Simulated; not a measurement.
# TaSeS (P3m1): relaxation of cell and atoms with PBEsol

Aim: the relaxation of cell and atoms of TaSeS with PBEsol.

Everything below comes from runs of the program. Logs are shortened: lines on timing, memory, paths and dates and some standing lists are left out, and cuts for length are marked.

## 1. The crystal as given

It takes space group P3m1 (No. 156, trigonal). Conventional cell: a = 3.433 Å, b = 3.433 Å, c = 6.400 Å, α = 90.00°, β = 90.00°, γ = 120.00°. Ta (site symmetry 3m) has 3 S at 2.49 Å and 3 Se at 2.62 Å as nearest neighbours. Around Se (site symmetry 3m) lie 3 Ta at 2.62 Å. S (site symmetry 3m) has 3 Ta at 2.49 Å as nearest neighbours.

The cell comes from a database or a generator and needn't be the stable form of this composition.

## 2. Relaxation of cell and atoms, PBEsol, target pressure 30 GPa, at which the enthalpy is minimised

Input file input.yaml:

```yaml
crystal:
  lattice:
    - [3.4333277683, 0.0, 0.0]
    - [-1.7166638842, 2.9733490669, 0.0]
    - [0.0, 0.0, 6.39995]
  atoms:
    - { symbol: Ta, position: [0.0, 0.0, 0.010597] }
    - { symbol: Se, position: [0.6666666667, 0.3333333333, 0.743908] }
    - { symbol: S, position: [0.3333333333, 0.6666666667, 0.245495] }
hamiltonian:
  xc: pbesol
  pseudopotentials: { kind: paw }
kpoints:
  mp_grid: { grid: [9, 9, 4] }
scf:
  occupations: { method: fermi_dirac, width: 0.05 }
output:
  forces: true
  stress: true
  eigenvalues: true
relax:
  f_tol: 0.01
  max_steps: 40
  cell: { stress_tol: 0.05, p_target: 30.0 }
```

Potentials or basis: built-in PAW.

Command:

```
$ dft run input.yaml --threads 2 --pin off --max-ram 5632MiB --backend cpu --events-out ev --progress --plain --runs-dir out
```

Output:

```text
Warning: RAYON_NUM_THREADS=2 ignored (pool sized by the plan → 2); use --threads N
Engine: dft, aarch64-unknown-linux-gnu
Pseudopotentials: kind: paw
Pseudopotential: Ta, paw, valence charge 13, recommended cutoff 420 eV (normal), Ta.paw
Pseudopotential: Se, paw, valence charge 16, recommended cutoff 420 eV (normal), Se.paw
Pseudopotential: S, paw, valence charge 6, recommended cutoff 420 eV (normal), S.paw
Functional definition: PBEsol
  exchange = pbesol_x
  correlation = pbesol_c
Crystal: 3 atoms, lattice volume = 65.334 Å³
Basis set: ecut = 420 eV, 1305 PW (Γ), exchange–correlation on 48×48×90 points (8 copies of the dense FFT grid, shifted against one another)
Bands: 22, of which v1, the nominal top of the filled ones, is band 18 counted from 1 (17 counted from 0)
Symmetry: 6 space group operations
Space group: P3m1 (ITA 156), of the structure as read, at distance tolerance 4.0e-5 Å
k-points: 43 of 324 (time reversal used)
Non-local potential: Ta, projectors of the file, l = 0: 3, l = 1: 2, l = 2: 2, l = 3: 1
Non-local potential: Se, projectors of the file, l = 0: 2, l = 1: 2, l = 2: 3, l = 3: 1
Non-local potential: S, projectors of the file, l = 0: 2, l = 1: 2, l = 2: 2
PAW form: soft (Blöchl's): semilocal exchange-correlation on the pseudo side does not see the compensation charge
PAW frozen core: Ta, regenerated for the run's functional, and the local potential with it (the file was generated under x = pbe(κ = 0.804, μ = 0.2195149727645171), c = pbe(β = 0.06672455060314922))
PAW frozen core: Se, regenerated for the run's functional, and the local potential with it (the file was generated under x = pbe(κ = 0.804, μ = 0.2195149727645171), c = pbe(β = 0.06672455060314922))
PAW frozen core: S, regenerated for the run's functional, and the local potential with it (the file was generated under x = pbe(κ = 0.804, μ = 0.2195149727645171), c = pbe(β = 0.06672455060314922))
PAW one-centre angular grid: Ta, 590 points (default); XC on 64 Gauss nodes
PAW one-centre angular grid: Se, 590 points (default); XC on 64 Gauss nodes
PAW one-centre angular grid: S, 110 points (default); XC on 64 Gauss nodes
Initial density: superposition of atomic densities (neutral atoms: chi_scale 0, normalization atom), corrected by the library's trained network
Initial wavefunctions: pseudopotential atomic-orbital guess
Functional: x = pbesol(κ = 0.804, μ = 0.12345679012345678), c = pbesol(β = 0.046)
SCF iter   1: F=—  HF=-16118.419352 eV  |F-HF|=—  |Δ(HF+E_count)|=         —  Δρ=4.15e-3  dr2=1.99e-2  ethr=1.77e-3  ⟨swp⟩=5.9  Hψ=4515  notcnv=0
preconditioner: auto → LDOS  [metal: Δε(μ)=0.029 eV  Ē_g=8.342 eV  σ=0.050 eV  W_gap=0.14  n_scr=22 (ndim 8)  ℏωp=18.9 eV  f_vac=0.045  D(μ)=2.03/eV (n_scr^D=22)  β→1.0]
SCF iter   2: F=—  HF=-16118.416658 eV  |F-HF|=—  |Δ(HF+E_count)|=   2.69e-3  Δρ=1.58e-3  dr2=1.30e-3  ethr=5.68e-5  ⟨swp⟩=2.5  Hψ=2007  notcnv=0
SCF iter   3: F=—  HF=-16118.416188 eV  |F-HF|=—  |Δ(HF+E_count)|=   4.70e-4  Δρ=5.78e-4  dr2=3.84e-4  ethr=3.71e-6  ⟨swp⟩=2.0  Hψ=1659  notcnv=0
SCF iter   4: F=—  HF=-16118.416047 eV  |F-HF|=—  |Δ(HF+E_count)|=   1.41e-4  Δρ=2.42e-4  dr2=7.27e-5  ethr=1.10e-6  ⟨swp⟩=2.0  Hψ=1641  notcnv=0
SCF iter   5: F=—  HF=-16118.416036 eV  |F-HF|=—  |Δ(HF+E_count)|=   1.10e-5  Δρ=5.17e-5  dr2=2.96e-6  ethr=2.08e-7  ⟨swp⟩=2.0  Hψ=1245  notcnv=0
SCF iter   6: F=—  HF=-16118.416036 eV  |F-HF|=—  |Δ(HF+E_count)|=   5.85e-7  Δρ=1.11e-5  dr2=1.09e-7  ethr=8.45e-9  ⟨swp⟩=2.3  Hψ=1451  notcnv=0
SCF iter   7: F=-16118.416036 eV  HF=-16118.416036 eV  |F-HF|=1.28e-9  |Δ(HF+E_count)|=   8.86e-9  Δρ=2.75e-6  dr2=5.11e-9  ethr=2.86e-10  ⟨swp⟩=4.8  Hψ=3166  notcnv=0
SCF 1 converged in 7 iterations: F = -16118.416036 eV  dr2 = 5.11e-9
relax step   1: F+E_penalty+E_count = -16118.41603563 eV  Δ(F+E_penalty+E_count) = +0.000e0 eV  max|allowed force component| = 4.253e-1 eV/Å  Δτ_max = 0.0000 Å  P = -4.379 GPa  Ω = 65.334 Å³  (7 SCF iters, dr2 threshold 1.00e-7 eV, accepted)
Crystal: 3 atoms, lattice volume = 56.390 Å³
Basis set: ecut = 420 eV, 1101 PW (Γ), exchange–correlation on 48×48×90 points (8 copies of the dense FFT grid, shifted against one another)
Initial density: handed on by an earlier stage of this run
Initial wavefunctions: those handed on with the density
[... 66 lines left out ...]
SCF iter   1: F=—  HF=-16117.514895 eV  |F-HF|=—  |Δ(HF+E_count)|=         —  Δρ=2.27e-4  dr2=2.58e-5  ethr=6.67e-8  ⟨swp⟩=2.7  Hψ=4988  notcnv=0
preconditioner: auto → Kerker (q_TF=auto, 2.613 Å⁻¹)  [metal: Δε(μ)=0.004 eV  Ē_g=9.852 eV  σ=0.050 eV  W_gap=0.02  n_scr=22 (ndim 8)  ℏωp=22.7 eV  f_vac=0.000  D(μ)=1.30/eV (n_scr^D=2)]
SCF iter   2: F=—  HF=-16117.514891 eV  |F-HF|=—  |Δ(HF+E_count)|=   3.80e-6  Δρ=1.24e-4  dr2=8.76e-6  ethr=6.67e-8  ⟨swp⟩=1.1  Hψ=961  notcnv=0
SCF iter   3: F=—  HF=-16117.514888 eV  |F-HF|=—  |Δ(HF+E_count)|=   3.08e-6  Δρ=1.91e-5  dr2=3.56e-7  ethr=2.50e-8  ⟨swp⟩=2.6  Hψ=1510  notcnv=0
SCF iter   4: F=-16117.514888 eV  HF=-16117.514888 eV  |F-HF|=7.03e-8  |Δ(HF+E_count)|=   6.93e-8  Δρ=9.10e-6  dr2=5.55e-8  ethr=8.57e-10  ⟨swp⟩=5.2  Hψ=3986  notcnv=0
SCF 7 converged in 4 iterations: F = -16117.514888 eV  dr2 = 5.55e-8
relax step   7: F+E_penalty+E_count = -16117.51488752 eV  Δ(F+E_penalty+E_count) = +5.530e-3 eV  max|allowed force component| = 1.070e-3 eV/Å  Δτ_max = 0.0019 Å  P = +30.012 GPa  Ω = 45.339 Å³  energy of the carried Pulay correction = +3.615e-3 eV  (4 SCF iters, dr2 threshold 3.00e-7 eV, accepted)
Basis set: ecut = 420 eV, 881 PW (Γ), exchange–correlation on 48×48×72 points (8 copies of the dense FFT grid, shifted against one another)
Initial wavefunctions: pseudopotential atomic-orbital guess (no wavefunctions were taken with the density)
iter 1 solved again at ethr=4.71e-8 eV; its pass at ethr=3.10e-3 eV (dr2=1.65e-5 eV) is discarded
SCF iter   1: F=—  HF=-16117.512984 eV  |F-HF|=—  |Δ(HF+E_count)|=         —  Δρ=1.66e-4  dr2=1.13e-6  ethr=4.71e-8  ⟨swp⟩=3.0  Hψ=6937  notcnv=0
preconditioner: auto → Kerker (q_TF=auto, 2.613 Å⁻¹)  [metal: Δε(μ)=0.005 eV  Ē_g=9.852 eV  σ=0.050 eV  W_gap=0.02  n_scr=22 (ndim 8)  ℏωp=22.7 eV  f_vac=0.000  D(μ)=1.30/eV (n_scr^D=2)]
SCF iter   2: F=—  HF=-16117.512996 eV  |F-HF|=—  |Δ(HF+E_count)|=   1.23e-5  Δρ=8.94e-5  dr2=4.81e-7  ethr=3.22e-9  ⟨swp⟩=2.0  Hψ=1644  notcnv=0
SCF iter   3: F=—  HF=-16117.512997 eV  |F-HF|=—  |Δ(HF+E_count)|=   8.90e-7  Δρ=2.85e-5  dr2=5.55e-8  ethr=1.37e-9  ⟨swp⟩=2.1  Hψ=1318  notcnv=0
SCF iter   4: F=—  HF=-16117.512997 eV  |F-HF|=—  |Δ(HF+E_count)|=   8.35e-8  Δρ=3.26e-6  dr2=3.55e-9  ethr=1.59e-10  ⟨swp⟩=2.4  Hψ=1637  notcnv=0
SCF iter   5: F=—  HF=-16117.512997 eV  |F-HF|=—  |Δ(HF+E_count)|=   1.33e-9  Δρ=6.61e-7  dr2=3.25e-10  ethr=1.01e-11  ⟨swp⟩=2.7  Hψ=1658  notcnv=0
SCF iter   6: F=—  HF=-16117.512997 eV  |F-HF|=—  |Δ(HF+E_count)|=  8.73e-11  Δρ=1.84e-7  dr2=4.40e-11  ethr=1.00e-12  ⟨swp⟩=2.6  Hψ=1576  notcnv=0
SCF iter   7: F=-16117.512997 eV  HF=-16117.512997 eV  |F-HF|=1.82e-12  |Δ(HF+E_count)|=  5.46e-12  Δρ=4.60e-8  dr2=1.75e-12  ethr=1.00e-12  ⟨swp⟩=5.9  Hψ=3884  notcnv=0
SCF 8 converged in 7 iterations: F = -16117.512997 eV  dr2 = 1.75e-12
relax step   8: F+E_penalty+E_count = -16117.51299745 eV  Δ(F+E_penalty+E_count) = +1.890e-3 eV  max|allowed force component| = 8.313e-4 eV/Å  Δτ_max = 0.0000 Å  P = +29.997 GPa  Ω = 45.339 Å³  stress off target by 4.08e-2 GPa  SCF on the basis re-selected at this cell (its energy is not comparable with the rows above)  (7 SCF iters)
basis re-selected at this cell: Δ(F+E_penalty+E_count) = +1.890e-3 eV, ΔP = -0.014 GPa vs the last step (what re-selecting the basis moved, of the pressure what is left beyond the Pulay correction that the steps carried, after the strain that the cell walked since its last selection, with what the two solves' SCF thresholds leave and, on support functions, any second-order correction that the steps lacked; it is no measure of the basis error at this ecutwfc). The dense FFT grid was sized anew with the basis: this SCF ran on 24×24×36 points, the steps before it on 24×24×45, so part of this shift can come from that change (see relax.cell in the input reference). This SCF's stress stands 4.08e-2 GPa from its target on what of the cell is left free (relax.cell.stress_tol is 5.00e-2 GPa) and its largest allowed force component is 8.31e-4 eV/Å (relax.f_tol is 1.00e-2 eV/Å): within both
SCF converged after 7 iterations
Free energy (F): -16117.512997 eV
Harris-Foulkes:  -16117.512997 eV  (|F-HF|=1.82e-12)
Internal energy: -16117.502755 eV  (E = F + TS)
E sigma→0 (E₀):  -16117.507876 eV
Entropy (-TS):   -0.010242 eV (-3.414 meV/atom)
Fermi energy:    16.846499 eV
--- Per-component energies (eV) ---
  E_band       = -348.602181
  E_kinetic    = 607.564283
  E_local      = -2861.630960  (includes V_loc(G=0)·N_el)
  E_nonlocal   = -544.820229
  E_hartree    = 1376.386487
  E_xc         = -423.559823
  E_vxc        = -398.609397  (∫ρ·V_xc dr)
  E_paw        = -10725.767452  (= ΣΔE_a)
  E_vpaw       = 96.121672  (= ΣTr[D̂ρ^β])
  E_aug_tail   = -0.000477  (compensation charges beyond the density's cutoff)
  E_ewald      = -3546.958631
  E_core_change = 1.284046  (= ΣΔE_core)
  E_smearing   = -0.010242  (= −TS)
  E_closure    = 0.000000  (closes the sum)
  Σ components = -16117.512997   (vs F -16117.512997, Δ=0.00e0)
--- Forces (eV/Å), atoms counted from 1 ---
  atom   1  Ta     0.00000000     0.00000000    -0.00083156
  atom   2  Se     0.00000000    -0.00000000     0.00076199
  atom   3  S     -0.00000000     0.00000000     0.00006865
  max |Σ_I F_I| component: 9.18e-7 eV/Å
--- Stress (GPa, compression-positive) ---
       30.016415      -0.000000       0.000000
       -0.000000      30.016415       0.000000
        0.000000       0.000000      29.959207
  P = ⅓ Tr σ = 29.9973 GPa (299.973 kbar)
--- Band table (eV; the first three rows and the last of 43) ---
  k-point 0: bands = ["-51.2011", "-31.4289", "-31.4289", "-31.4279", "-31.4100", "-31.4100", "-17.9291", "-17.6283", "-17.6283", "-0.2343", "3.5167", "7.9637", "13.3728", "13.3728", "15.7927", "17.2518", "17.2518", "17.3724", "17.6030", "17.6030", "20.0759", "20.0759"]
  k-point 1: bands = ["-51.2011", "-31.4289", "-31.4289", "-31.4279", "-31.4100", "-31.4100", "-17.9304", "-17.6282", "-17.6282", "0.0905", "2.6633", "9.1684", "13.4752", "13.4752", "14.1304", "16.8511", "16.8511", "17.3282", "17.3282", "18.0779", "21.0534", "21.0534"]
  k-point 2: bands = ["-51.2011", "-31.4289", "-31.4289", "-31.4279", "-31.4100", "-31.4100", "-17.9316", "-17.6282", "-17.6282", "0.7006", "1.6619", "11.2136", "11.9142", "13.5939", "13.5939", "16.4198", "16.4198", "17.2313", "17.2313", "18.3641", "22.0599", "22.0599"]
  k-point 42: bands = ["-51.1625", "-31.4311", "-31.4309", "-31.4236", "-31.4059", "-31.4057", "-18.0399", "-18.0323", "-17.7831", "3.3564", "3.4213", "10.1430", "10.2123", "11.0089", "11.3630", "13.2508", "13.2676", "17.5511", "17.6605", "19.3845", "23.7120", "24.1451"]
--- Relaxed structure (7 steps of the walk, 7 accepted, 1 SCFs on fresh bases) ---
  F+E_penalty+E_count = -16117.51299745 eV   max|allowed force component| = 8.313e-4 eV/Å   (the final SCF, on the basis selected at the relaxed cell)
  cell:  # Å, volume = 45.3393 Å³
    - [3.1341784306450005, 2.6352346325138874e-11, -6.567042517388883e-34]
    - [-1.5670892153453218, 2.7142781409186383, -1.3778155684201222e-33]
    - [-1.2241401518933707e-33, -3.672420455680112e-33, 5.329629538731849]
  atoms:
    - { symbol: Ta, position: [3.3150065857273136e-34, 2.2670580055231775e-34, 0.010904707393070187] }
    - { symbol: Se, position: [0.6666666666666666, 0.33333333333333326, 0.6875594719201038] }
    - { symbol: S, position: [0.3333333333333333, 0.6666666666666665, 0.30153582068682594] }
```

It took 32 s on 2 threads of Arm Neoverse V1, shared host; peak memory 0.41 GiB.

What came out:

* Free energy: -16117.5130 eV
* Relaxed volume: 15.11 Å³/atom
* Relaxed cell: a = 3.134 Å, b = 3.134 Å, c = 5.330 Å, α = 90.00°, β = 90.00°, γ = 120.00°
* Space group after relaxing (to 0.05 Å): P3m1 (No. 156)
* Energy change on relaxing (the enthalpy is what falls): +301.0 meV/atom
* Ionic steps: 8
* Pressure after relaxing: 30.0 GPa
* Band gap on the k mesh: none (metal or under the smearing width)

The path:
```
step  energy change (eV)  largest force (eV/Å)  volume (Å³)
   1              0.0000                0.4253        65.33
   2              0.1593                1.7968        56.39
   3              0.4393                1.1060        49.84
   4              0.8171                0.4707        45.99
   5              1.0417                0.1028        44.64
   6              0.8956                0.0207        45.37
   7              0.9011                0.0011        45.34
   8              0.9030                0.0008        45.34
```

Final structure:
```yaml
crystal:
  lattice:
    - [3.13418, 0.00000, 0.00000]
    - [-1.56709, 2.71428, 0.00000]
    - [0.00000, 0.00000, 5.32963]
  atoms:
    - { symbol: Ta, position: [0.00000, 0.00000, 0.01090] }
    - { symbol: Se, position: [0.66667, 0.33333, 0.68756] }
    - { symbol: S, position: [0.33333, 0.66667, 0.30154] }
```

Caveat: the volume moved by over 15 %; the plane-wave basis is chosen anew once the cell has moved, so the energies of steps on either side of that aren't comparable; this functional lacks dispersion, which binds the layers, so the pressure and a relaxed spacing across them are unreliable; the PAW data sets come from PBE, with cores solved anew for the run's functional, which leaves a small shift of forces and pressure. The run has no spin-orbit coupling, so splittings on Ta are missing.
